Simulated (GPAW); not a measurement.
Write an ASE script for GPAW 26.7.0 that does the following.

```
Task                      : band structure
Functional                : M06-L
Potentials or basis       : GPAW PAW data sets (gpaw-data 1.2.1)
Cutoff                    : 600 eV
Basis                     : pw
k mesh                    : 6 × 6 × 3
Occupations               : fermi-dirac, width 0.05 eV
Spin                      : spin-orbit coupling, no magnetisation
Maxiter                   : 150
Band path                 : GMKGALHA,LM,KH
Band points               : 80
spin axis theta (degrees) : 54.7
spin axis phi (degrees)   : 45
Soc after scf             : second variation without the xc potential
```

The structure of GaP lies in GaP.cif:

```cif
data_GaP
_cell_length_a 3.84171888
_cell_length_b 3.84171888
_cell_length_c 6.33293273
_cell_angle_alpha 90.00000000
_cell_angle_beta 90.00000000
_cell_angle_gamma 120.00000000
_space_group_name_H-M_alt 'P1'
_space_group_name_Hall 'P 1'
_space_group_IT_number 1
loop_
_space_group_symop_operation_xyz
'x,y,z'
loop_
_atom_site_label
_atom_site_type_symbol
_atom_site_symmetry_multiplicity
_atom_site_Wyckoff_symbol
_atom_site_fract_x
_atom_site_fract_y
_atom_site_fract_z
_atom_site_occupancy
Ga1 Ga 1 a 0.3333333333 0.6666666667 0.0000544900 1
Ga2 Ga 1 a 0.6666666667 0.3333333333 0.5000544900 1
P1 P 1 a 0.3333333333 0.6666666667 0.3739455100 1
P2 P 1 a 0.6666666667 0.3333333333 0.8739455100 1
```

Measurements of this composition are mostly on another form, of space group No. 216.

One way to write it, as run:

run.py

```python
import numpy as np
from ase.dft.bandgap import bandgap
from ase.io import read, write
from ase.units import GPa
from gpaw import GPAW, PW
from gpaw.spinorbit import soc_eigenstates

atoms = read('GaP.cif')

calc = GPAW(mode=PW(600),
            xc='M06-L',
            kpts={'size': (6, 6, 3), 'gamma': True},
            occupations={'name': 'fermi-dirac', 'width': 0.05},
            nbands=18,
            convergence={'density': 1e-05, 'energy': 1e-05},
            maxiter=150,
            txt='gpaw.txt')
atoms.calc = calc
energy = atoms.get_potential_energy()
forces = atoms.get_forces()
stress = atoms.get_stress()
calc.write('gs.gpw')
write('result.traj', atoms)
print(f'Energy: {energy:.6f} eV')
print('Forces (eV/A):')
print(forces.round(4))
print('Stress (GPa):', (stress / GPa).round(3))
print('Fermi level:', round(calc.get_fermi_level(), 4), 'eV')
print(f'Gap: {bandgap(calc)[0]:.4f} eV, direct: {bandgap(calc, direct=True)[0]:.4f} eV')

path = atoms.cell.bandpath('GMKGALHA,LM,KH', npoints=80, eps=1e-4)
bs_calc = calc.fixed_density(kpts=path, symmetry='off', nbands=33,
                             convergence={'bands': 'CBM+6.0', 'eigenstates': 1e-6}, txt='bands.txt')
bs = bs_calc.band_structure()
bs.write('bs.json')
print(f'Gap on the path: {bandgap(bs_calc)[0]:.4f} eV')

soc = soc_eigenstates(bs_calc, theta=54.7, phi=45, ignore_xc_potential=True)
np.savetxt('soc_bands.dat', soc.eigenvalues(), fmt='%.4f')
mesh = soc_eigenstates('gs.gpw', theta=54.7, phi=45, ignore_xc_potential=True)
np.savetxt('soc_mesh.dat', mesh.eigenvalues(), fmt='%.4f')
print('Fermi level with spin-orbit coupling:', round(mesh.fermi_level, 4), 'eV')
```

Potentials or basis: GPAW PAW data sets (gpaw-data 1.2.1), pw.

Run with:

```sh
$ OMP_NUM_THREADS=1 python run.py
```

Results of the run:

* Pressure: 3.1 GPa
* Largest force: 0.041 eV/Å
* Band gap on the k mesh: 1.75 eV, indirect (least direct gap 1.81 eV)
* Band gap along the path: 1.75 eV, indirect (least direct gap 1.81 eV)

Caveat: spin-orbit coupling was added after a scalar SCF, so levels and gaps hold it while energy, forces, pressure and moments don't; this program's spin-orbit splittings come out too wide for heavy elements; the PAW data sets were made with another functional, which shifts forces and pressure a little.

Wall time 5 min on 1 thread of Arm Neoverse V1, with other jobs on the host, peak memory 0.45 GiB.
